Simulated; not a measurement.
**Fe₂C**

Method: r²SCAN, scalar-relativistic; collinear spin; PAW, 500 eV, 8×6×10 k-mesh, Gaussian smearing of 0.05 eV; PAW files: the program's generated set soft_2.

```
Fe C
1.0
     4.21774    0.00000    0.00000
     0.00000    4.81858    0.00000
     0.00000    0.00000    2.79521
Fe C
4 2
Direct
  0.24939 0.65838 0.00000
  0.75061 0.34162 0.00000
  0.25061 0.15838 0.50000
  0.74939 0.84162 0.50000
  0.00000 0.00000 0.00000
  0.50000 0.50000 0.50000
```

The chain of runs began from a cell from COD that may be a prediction, expanded in volume.

Magnetic state: ferromagnetic, site spin moments Fe 1.94; C -0.16 μB.

The cell has space group Pnnm (read at 0.01 Å). In it the stress is 0.02, 0.02, 0.06, 0.00, 0.00, 0.00 GPa and the largest force component 0.008 eV/Å. Each change below starts from this cell, without further relaxation. Stress is in GPa, positive in compression, in the order xx, yy, zz, yz, xz, xy; energies are counted from the cell above and are free energies with the smearing's entropy, which match forces and stress in a metal.

Task: What happens when atom 4 (Fe) is moved by 0.12 Å along z?

Result: The energy changes by 76.1 meV per cell, and the force on it along the shift is -1.272 eV/Å (−F/u = 10.60 eV/Å²). Stress: 1.01, 0.60, 0.68, 1.05, 2.02, 0.42.
```tsv
atom	Fx (eV/Å)	Fy	Fz
Fe1	0.016	-0.012	0.132
Fe2	0.014	-0.005	0.023
Fe3	-0.007	0.002	0.023
Fe4	-0.225	-0.112	-1.272
C5	0.215	0.155	1.004
C6	-0.013	-0.028	0.090
```

Task: What stress follows from an engineering strain of 3 % in yz, atoms carried along?

Result: 0.26, 0.23, 0.18, -2.76, 0.00, 0.00 GPa; the energy changes by 14.8 meV per cell.
```tsv
atom	Fx (eV/Å)	Fy	Fz
Fe1	-0.016	0.000	-0.087
Fe2	0.016	0.000	0.087
Fe3	0.016	0.000	-0.087
Fe4	-0.016	0.000	0.087
C5	0.000	0.000	0.000
C6	0.000	0.000	0.000
```
The change of the stress over the strain gives a clamped-atom stiffness of about 92 GPa for this component.
In a harmonic crystal the energy would rise by V(½Cε² − σ₀ε), with σ₀ the stress of the unstrained cell, = 14.7 meV, which matches.

The run wasn't fully tested for a lower electronic state. Site moments are of spin, integrated over atomic spheres.

The restoring force on the shifted iron atom is balanced mostly, to about 79 %, by one carbon, C5. The geometry explains this: C5 and its periodic image lie below and above Fe4, so the shift compresses one short Fe–C contact and stretches the other. The bond to C6 lies perpendicular to the motion and responds only weakly. The stiffness is thus mainly that of Fe–C bonds, in which Fe 3d and C 2p states mix, with metallic Fe–Fe bonding playing a smaller part. The same mixing accounts for the small carbon moment opposed to iron and helps keep the iron moment below that of bcc iron. The value of 1.94 μB may still be somewhat high, as r²SCAN tends to exaggerate exchange splitting in itinerant ferromagnets.

Under yz shear the carbons stay force-free because they sit on inversion centres, while the iron atoms are pushed in alternating directions along z. Letting them relax would lower the shear stiffness below 92 GPa, probably modestly given the small forces. One atomic displacement and one shear don't establish dynamical or elastic stability.

Timing: 3 timed runs behind this (inputs of 6 atoms) took 60 s to 2 min of wall time each, on 4 threads of Arm Neoverse V2. Launch command: `dft run input.yaml --threads 4 --pin off --max-ram 7168MiB --backend cpu --events-out ev --progress --plain --runs-dir out`. The hosts were shared with other jobs. The program was a development build.
